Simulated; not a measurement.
Computed with an electronic-structure code (plane waves, PAW, 420 eV cutoff): PBE, scalar-relativistic, collinear spin, 10×10×10 k-mesh, Gaussian smearing of 0.05 eV; PAW files: the program's generated set soft_2.

A compound CrXSe2 has these computed properties.

```yaml
Space_group: R3m (No. 160)
Conventional_cell: a = 3.754 Å, b = 3.754 Å, c = 21.083 Å, α = 90.00°, β = 90.00°, γ = 120.00°
Volume: 21.44 Å³/atom
Band_gap: 0.36 eV
Smallest_direct_gap: 0.71 eV (over both spins)
Magnetic_state: ferromagnetic
Site_spin_moments: Cr 2.83; Se -0.09, -0.05 μB
Spin_moment_of_the_cell: 3.00 μB
Bader_charges: Cr 1.13; X 0.30; Se -0.69, -0.74 e
Formation_energy_from_the_elements_0_K_uncorrected: -0.36 eV/atom
Bulk_modulus_Birch–Murnaghan: 63 GPa
Pressure_derivative_B0′: 4.4
```

Sites: Cr on 3a, X on 3a, Se on 3a, Se on 3a.

Task: Which element is X?
A. Ag
B. In
C. Pd
D. Cd

Result: A. X is Ag, so the compound is CrAgSe2.

The chain of runs began from a cell as deposited in COD, expanded in volume.

The run wasn't fully tested for a lower electronic state. Site moments are of spin, integrated over atomic spheres. The relaxed cell is 4 % larger in volume than the cell of this structure in the Crystallography Open Database (20.66 Å³/atom, 1973).

Cost: 8 of the runs behind this (inputs of 4 atoms) took 74 to 93 s of wall time each (median 83 s), on 4 threads of Arm Neoverse V2. Launch command: `dft run input.yaml --threads 4 --pin off --max-ram 7168MiB --backend cpu --events-out ev --progress --plain --runs-dir out`. The hosts were shared, so the times are rough. The program was a development build.
